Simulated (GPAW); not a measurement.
Something may be wrong with this GPAW 26.7.0 calculation of NdH2.

The input run.py:

```python
import numpy as np
from ase.dft.bandgap import bandgap
from ase.io import read, write
from ase.units import Bohr, GPa
from gpaw import GPAW, PW
from gpaw.elf import elf_from_dft_calculation
from gpaw.hyperfine import hyperfine_parameters

atoms = read('NdH2.xyz')
atoms.set_initial_magnetic_moments([3.0, 0.0, 0.0])

calc = GPAW(mode=PW(800),
            xc='PBE',
            kpts=(4, 4),
            occupations={'name': 'fermi-dirac', 'width': 0.05},
            setups={'Nd': ':f,8.0'},
            nbands=21,
            convergence={'density': 1e-05, 'energy': 1e-05},
            maxiter=60,
            txt='gpaw.txt')
atoms.calc = calc
energy = atoms.get_potential_energy()
forces = atoms.get_forces()
stress = atoms.get_stress()
calc.write('gs.gpw')
write('result.traj', atoms)
print(f'Energy: {energy:.6f} eV')
print('Forces (eV/A):')
print(forces.round(4))
print('Stress (GPa):', (stress / GPa).round(3))
print('Moments:', calc.get_magnetic_moments().round(3))
print('Fermi level:', round(calc.get_fermi_level(), 4), 'eV')
print(f'Gap: {bandgap(calc)[0]:.4f} eV, direct: {bandgap(calc, direct=True)[0]:.4f} eV')

mu_N = 3.15245125e-8  # eV/T
for core in (True, False):
    A = hyperfine_parameters(calc, exclude_core=not core)
    for a, A_vv in zip(atoms, A):
        iso = np.trace(A_vv) / 3
        dip = np.linalg.eigvalsh(A_vv - iso * np.eye(3))
        print('with core' if core else 'valence', a.symbol, f'contact field {iso / (2 * mu_N):.3f} T, dipolar',
              *(dip / (2 * mu_N)).round(3), 'T')

# fields on the real-space grid
write('density.cube', atoms, data=calc.get_pseudo_density() * Bohr**3)
write('potential.cube', atoms, data=calc.get_electrostatic_potential())
write('spin.cube', atoms, data=(calc.get_pseudo_density(spin=0) - calc.get_pseudo_density(spin=1)) * Bohr**3)
write('elf.cube', atoms, data=elf_from_dft_calculation(calc).data)
```

Contents of NdH2.xyz:

```xyz
3
Lattice="0.0000000000 2.7350000000 2.7350000000 2.7350000000 0.0000000000 2.7350000000 2.7350000000 2.7350000000 0.0000000000" Properties=species:S:1:pos:R:3 pbc="T T T"
Nd     0.0000000000      0.0000000000      0.0000000000
H      4.1025000000      4.1025000000      4.1025000000
H      1.3675000000      1.3675000000      1.3675000000
```

Potentials or basis: GPAW PAW data sets (gpaw-data 1.2.1), pw.

The run is started by

```sh
$ OMP_NUM_THREADS=1 python run.py
```

gpaw.txt:

```text
__  _  _
 | _ |_)|_||  |
 |__||  | ||/\| - 26.7.0

Input parameters:
  mode=PW(ecut=800.0),
  convergence={'density': 1e-05, 'energy': 1e-05},
  kpts=MonkhorstPack(size=array([4, 4])),
  maxiter=60,
  nbands=21,
  occupations=Occupations(name='fermi-dirac', width=0.05),
  setups={'Nd': ':f,8.0'},
  xc=XC(name='PBE')
```

On the terminal:

```text
Traceback (most recent call last):
  File "run.py", line 22, in <module>
  File "ase/atoms.py", line 1971, in get_potential_energy
  File "new/ase_interface.py", line 292, in get_potential_energy
  File "new/ase_interface.py", line 215, in calculate_property
  File "new/ase_interface.py", line 153, in iconverge
  File "new/ase_interface.py", line 258, in create_new_calculation
  File "new/calculation.py", line 158, in from_parameters
  File "new/calculation.py", line 135, in __init__
  File "dft.py", line 987, in create_dft_calculation_components
  File "dft.py", line 973, in dft_component_builder
  File "dft.py", line 136, in dft_components_builder
  File "pw/builder.py", line 37, in __init__
  File "pwfd/builder.py", line 20, in __init__
  File "new/builder.py", line 122, in __init__
  File "dft.py", line 731, in build
  File "new/brillouin.py", line 80, in __init__
  File "dft/kpoints.py", line 22, in monkhorst_pack
ValueError: axes don't match array
```

Problem. Diagnose the run.

Solution. The input was rejected before any iteration. The input holds a flaw that was put in on purpose: k mesh with two numbers (kpts = [4, 4]).

Time and hardware: the GPAW run behind this (3 atoms in its input) lasted 0.94 s of wall time on one thread of Intel Xeon 6975P-C (Granite Rapids). The host was shared with other jobs.
